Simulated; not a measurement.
## HgTe: equation of state with r2SCAN

Crystal: HgTe.

```
Hg Te
1.0
     2.99252   -3.46693    0.00000
     2.99252    3.46693    0.00000
     0.00000    0.00000    5.79816
Hg Te
2 2
Cartesian
  2.9925 -1.0883 1.4495
  2.9925 1.0883 4.3486
  2.9925 1.9748 1.4495
  2.9925 -1.9748 4.3486
```

Measurements of this composition are mostly on another form, of space group No. 216.

```yaml
Program: an electronic-structure code
Task: equation of state
Functional: r2SCAN
Potentials_or_basis: all-electron LAPW, scalar-relativistic
Basis_error_allowed: 0.002 eV/atom
k_mesh: 6 × 6 × 5
Occupations: fermi-dirac, width 0.05 eV
Spin: no spin polarisation
```

```
Equilibrium volume                        : 29.15 Å³/atom
Bulk modulus at fixed shape and positions : 50 GPa
Pressure derivative of the bulk modulus   : 5.2
```

Energy against volume, from the lowest point:
```csv
volume (Å³/atom),energy (meV/atom)
28.273,3.99
28.874,0.00
29.476,0.12
30.077,3.82
30.679,10.71
31.281,20.38
31.882,32.49
```

All runs of the series together: 3.4 min on 2 threads of Arm Neoverse V2, on a shared host.

Caveat: the cell was scaled at fixed shape and fractional positions, which overstates the stiffness of a crystal with free parameters, most of all of layers and chains. Spin-orbit coupling is left out, which matters for the levels of Hg, Te.
